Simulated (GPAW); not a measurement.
Crystal: Al2O3.

```
CELL_PARAMETERS angstrom
2.39880 1.38495 4.46271
-2.39880 1.38495 4.46271
0.00000 -2.76990 4.46271
ATOMIC_POSITIONS crystal
Al 0.69320 0.69320 0.69320
Al 0.30680 0.30680 0.30680
Al 0.50000 0.50000 0.50000
Al 0.00000 0.00000 0.00000
O 0.10797 0.39604 0.72036
O 0.27964 0.89203 0.60396
O 0.60396 0.27964 0.89203
O 0.39604 0.72036 0.10797
O 0.72036 0.10797 0.39604
O 0.89203 0.60396 0.27964
```

Measurements of this composition are mostly on another form, of space group No. 167.

Base run:

```yaml
Program: GPAW 26.7.0
Functional: PBEsol
Potentials_or_basis: PAW data sets generated in the run's folder for this functional
Cutoff: 800 eV
Basis: pw
k_mesh: 5 × 5 × 5
Occupations: fermi-dirac, width 0.05 eV
Spin: no spin polarisation
```

Its results: band gap on the k mesh 5.97 eV, indirect (least direct gap 5.99 eV); pressure 5.3 GPa; largest force 0.248 eV/Å.

The run is repeated on the same cell with these changes: functional from PBEsol to BLYP. What comes out?

Band gap on the k mesh 6.33 eV, indirect (least direct gap 6.35 eV); pressure 13.0 GPa; largest force 0.269 eV/Å.

BLYP binds less tightly than PBEsol, so the same cell stands under more pressure.

Not every run made on this cell is shown here.

Wall-clock times with 10 atoms in the input: BLYP band structure, 4.2 min on one thread of Arm Neoverse V2; PBEsol band structure, 6.8 min on one thread of Arm Neoverse V1. Each time covers all that its run computed. The hosts were shared with other jobs, which can slow a run.
